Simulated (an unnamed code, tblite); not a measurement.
## A script for SnF₃ (GFN2-xTB)

These are simulated results from tblite 0.8.0, not measurements. The cell began as a measured structure and was relaxed with r2SCAN+rVV10 in plane waves (unnamed code). All runs are without spin polarisation.

It is cubic, Fm-3m (No. 225); a = 8.673 Å in the conventional setting, 20.39 Å³ an atom. Sn has 6 F at 2.36 Å; Sn has 6 F at 1.98 Å; F has 2 Sn at 1.98–2.36 Å.

tblite solves periodic systems at the zone centre alone, so the script builds a cluster of 1×1×1 conventional cells (32 atoms), which folds in a coarse mesh of k points.

run.py reads:

```python
import json
from ase import Atoms
from ase.build import make_supercell
from ase.units import Bohr, GPa, Hartree
from tblite.interface import Calculator

atoms = Atoms(['Sn', 'Sn', 'F', 'F', 'F', 'F', 'F', 'F'],
              cell=[[0.0, 4.33642237, 4.33642237], [4.33642237, 0.0, 4.33642237], [4.33642237, 4.33642237, 0.0]],
              scaled_positions=[[0.0, 0.0, 0.0], [0.5, 0.5, 0.5], [0.727873787, 0.272126213, 0.272126213], [0.272126213, 0.727873787, 0.272126213], [0.272126213, 0.727873787, 0.727873787], [0.727873787, 0.272126213, 0.727873787], [0.272126213, 0.272126213, 0.727873787], [0.727873787, 0.727873787, 0.272126213]],
              pbc=True)
cluster = make_supercell(atoms, [[-1, 1, 1], [1, -1, 1], [1, 1, -1]])
calc = Calculator('GFN2-xTB', cluster.numbers, cluster.positions / Bohr, lattice=cluster.cell[:] / Bohr, periodic=cluster.pbc)
calc.set('temperature', 0.02 / Hartree)
calc.set('max-iter', 150)
res = calc.singlepoint()
levels = res.get('orbital-energies') * Hartree
nv = round(res.get('orbital-occupations').sum() / 2)
cells = len(cluster) // len(atoms)
out = {'energy_per_cell': res.get('energy') * Hartree / cells, 'homo': levels[nv - 1], 'lumo': levels[nv],
       'stress': (-res.get('virial') * Hartree / cluster.get_volume() / GPa).tolist(), 'charges': res.get('charges')[:len(atoms)].tolist(), 'electrons': 2 * nv / cells}
json.dump(out, open('results.json', 'w'))
for key, value in out.items():
    print(key, value)
```

Command: `python run.py`.

What it printed:

```
------------------------------------------------------------
  cycle        total energy    energy error   density error
------------------------------------------------------------
      1     -129.1676480582  -1.2920426E+02   2.7826061E-01
      2     -127.7454375650   1.4222105E+00   1.9520100E-01
      3     -117.1470249837   1.0598413E+01   3.1503084E-01
      4     -130.9468162974  -1.3799791E+01   1.0537866E-01
      5     -131.3630375967  -4.1622130E-01   3.1383963E-02
      6     -131.4130925430  -5.0054946E-02   1.7601166E-02
      7     -131.4430635171  -2.9970974E-02   4.3686206E-03
      8     -131.4434914154  -4.2789835E-04   3.3082824E-03
      9     -131.4445595012  -1.0680857E-03   4.9356448E-04
     10     -131.4445628214  -3.3202056E-06   4.5677013E-04
     11     -131.4445713537  -8.5323634E-06   3.1912714E-04
     12     -131.4445791276  -7.7739026E-06   9.1455331E-05
     13     -131.4445796980  -5.7032383E-07   1.7388238E-05
------------------------------------------------------------

energy_per_cell -894.1972997429689
homo -14.135692192816387
lumo -9.845718945174587
stress [[4.290903072516708, -2.5889698913130262e-08, -2.5889786100612678e-08], [-2.588969891487066e-08, 4.290903072516574, -2.588984834208978e-08], [-2.5889786119658995e-08, -2.588984833699193e-08, 4.29090307251653]]
charges [0.7462396938797182, 0.6496486200826179, -0.2326478045040714, -0.23264780450406897, -0.23264744084395583, -0.2326474408439485, -0.23264780450406497, -0.23264744084393363]
electrons 50.0
```

The cycle table is in hartree for the whole cluster, and the lines after it are in eV (the energy for one cell). The printed stress is in GPa and positive in compression, and the pressure is its mean diagonal.

GFN2-xTB gives a gap of 4.29 eV. On the same cell, plane-wave PBE (unnamed code, 6×6×6 k points and the special points) gives a gap of 2.92 eV and r2SCAN a gap of 3.31 eV; on shared hosts these took about 7.7 and 17 core-seconds on the 8-atom cell. Spin-orbit coupling, left out in all these runs, can cut or reorder the gap by tenths of an eV, up to about 1 eV with Pb or Bi. xTB was fitted to molecules, so gaps, charges and pressures of solids can be far off, and the gap also depends on the size of the cluster.

The same script was run on cells scaled at fixed shape and fractional coordinates:

| volume (Å³/atom) | energy (meV/atom) | pressure (GPa, positive in compression) | gap (eV) |
| --- | --- | --- | --- |
| 17.94 | 105.2 | 10.52 | 6.19 |
| 19.16 | 41.0 | 6.66 | 5.13 |
| 20.39 | 0.0 | 4.29 | 4.29 |
| 21.61 | -24.5 | 2.12 | 3.61 |
| 22.83 | -34.6 | 0.65 | 3.05 |

The minimum lies beyond the largest of these volumes.

xTB was fitted mostly to molecules, and a small cluster samples few k points, so gaps, pressures and kinks along a curve can be far from a solid's.

The runs are scalar-relativistic, without spin-orbit coupling.
